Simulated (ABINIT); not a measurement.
Runs of ABINIT 10.8.3 (patched build) on TiAs. It takes space group P6_3/mmc (No. 194, hexagonal). The conventional cell has a = 3.680 Å, b = 3.680 Å, c = 6.024 Å, α = 90.00°, β = 90.00°, γ = 120.00°. Around As (site symmetry -6m2) lie 6 Ti at 2.60 Å. Around Ti (site symmetry -3m) lie 6 As at 2.60 Å. The cell is a database's computed one.

```csv
task,level,potentials or basis,cell,k mesh,cutoff (eV),bands in the sums,broadening (eV),scissor shift (eV),tensor components,gap on the mesh (eV),pressure (GPa)
optical spectrum,LDA,PseudoDojo NC SR LDA v0.4.1 standard,as given,"8 × 8 × 6, shifted",1088,33,0.05,0,"[11, 33]",-,-7.0
single point,LDA,PseudoDojo NC SR LDA v0.4.1 standard,as given,6 × 6 × 4,1088,-,-,-,-,none,-7.0
single point,PBEsol,PseudoDojo NC SR PBEsol v0.4.1 standard,cell stretched,6 × 6 × 4,1034,-,-,-,-,none,(a)
single point,LDA,PseudoDojo NC SR LDA v0.4 stringent,as given,6 × 6 × 4,1197,-,-,-,-,none,-16.6
```

Alike in all rows: no spin polarisation; smearing fermi-dirac 0.05 eV.

Estimate the missing entries.

(a) -8.8.

Caveats: the intraband (Drude) term is left out (some runs); spectra need much finer meshes, so this one isn't converged (some runs); independent-particle spectra lack excitons (some runs); so large a pressure means that the cell lies far from this level's equilibrium, or that cutoff or potentials fall short (some runs).

A k mesh can miss the band edges, and the runs leave out spin-orbit coupling on As.

A gap of «none» marks a metal or a gap under the smearing width.

The runs don't all hold the same shells in valence.

Run times: 4 timed runs behind this (inputs of 4 atoms) took 5.2 to 17 min of wall time each, on one thread of Arm Neoverse V1 or Intel Xeon Platinum 8259CL (Skylake/Cascade Lake). For example: PBEsol single point, 5.2 min; LDA single point (2 runs), 5.4 to 9.3 min each. This isn't a like-for-like benchmark. The hosts were shared with other jobs, which can slow a run.
